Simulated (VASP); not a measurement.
Wanted: the native input for a VASP 6.6.1 run.

```yaml
Task: single point
Functional: PBE
Potentials_or_basis: VASP PAW PBE potentials, release 64 (Y_sv, N)
Cutoff: 520 eV
k_mesh: 6 × 6 × 6
Occupations: gaussian, width 0.01 eV
Spin: no spin polarisation
Dipole_correction: no
Further_INCAR_settings: ALGO = Fast; EDIFF = 1e-06; NBANDS = 15
```

The structure of YN lies in POSCAR:

```
YN
1.0
    0.0000000000      2.6914175528      2.6914175528
    2.6914175528      0.0000000000      2.6914175528
    2.6914175528      2.6914175528      0.0000000000
Y N
1 1
Direct
    0.0000000000      0.0000000000      0.0000000000
    0.7500000000      0.7500000000      0.7500000000
```

The cell comes from a database or a generator and needn't be the stable form of this composition.

These files were run (other wordings do the same):

INCAR

```
PREC = Accurate
ENCUT = 520
EDIFF = 1E-6
ISMEAR = 0
SIGMA = 0.01
LREAL = False
LASPH = True
NELM = 100
ALGO = Fast
ISIF = 2
LWAVE = False
LCHARG = False
GGA = PE
NBANDS = 15
```

KPOINTS

```
regular mesh
0
Gamma
  6 6 6
```

Potentials or basis: VASP PAW PBE potentials, release 64 (Y_sv, N).

Command:

```console
$ cat potpaw_PBE.64/Y_sv/POTCAR potpaw_PBE.64/N/POTCAR > POTCAR
$ mpirun -np 1 vasp_std > vasp.out
```

It gave:

```yaml
Pressure: -6.0 GPa
Band_gap_on_the_k_mesh: 1.90 eV, indirect (least direct gap 2.20 eV)
```

Run time: 14 s on 1 thread of Intel(R) Xeon(R) 6975P-C (Granite Rapids), with other jobs on the host, peak memory 0.16 GiB.
